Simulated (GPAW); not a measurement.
Crystal: Cu.

```
Cu
1.0
     2.53410    0.00000    0.00000
    -1.26705    2.19459    0.00000
     0.00000    0.00000    4.11257
Cu
2
Direct
  0.66667 0.33333 0.75000
  0.33333 0.66667 0.25000
```

This isn't the form of Cu at room conditions, which is fcc.

* Program: GPAW 26.7.0
* Task: relaxation of cell and atoms
* Functional: PBEsol
* Dispersion: D3
* Potentials or basis: PAW data sets generated in the run's folder for this functional
* Cutoff: 600 eV
* Basis: pw
* k mesh: 10 × 10 × 6
* Occupations: fermi-dirac, width 0.05 eV
* Spin: no spin polarisation

At the start: pressure -6.4 GPa; volume 11.44 Å³/atom.

Problem. How do energy, volume and symmetry change on relaxing?

Solution. Over 4 steps the energy falls by 8.5 meV/atom and the volume is 11.00 Å³/atom (-3.8 %); space group P6_3/mmc (No. 194, to 0.05 Å).

The path:
| step | energy change (eV) | largest force (eV/Å) | pressure (GPa) | volume (Å³) |
| --- | --- | --- | --- | --- |
| 1 | 0.0000 | 0.0000 | -6.39 | 22.87 |
| 2 | -0.0076 | 0.0000 | -4.92 | 22.65 |
| 3 | -0.0168 | 0.0000 | 0.34 | 21.95 |
| 4 | -0.0169 | 0.0000 | -0.01 | 22.00 |

Final structure:
```yaml
crystal:
  lattice:
    - [2.50095, 0.00000, 0.00000]
    - [-1.25047, 2.16588, 0.00000]
    - [0.00000, 0.00000, 4.06060]
  atoms:
    - { symbol: Cu, position: [0.66667, 0.33333, 0.75000] }
    - { symbol: Cu, position: [0.33333, 0.66667, 0.25000] }
```

Caveat: with this Cu data set, volumes or pressures lay over 1.5 % or 2 GPa off other programs in two to four cells of ten; the real-space grid changes only in steps as the cell moves; pairwise dispersion overbinds metals, which lowers pressure and volume.

Run time: the PBEsol+D3 cell relaxation behind this (2 atoms in its input) took 66 s of wall time on one thread of Arm Neoverse V2. The host was shared with other jobs, which can slow a run.
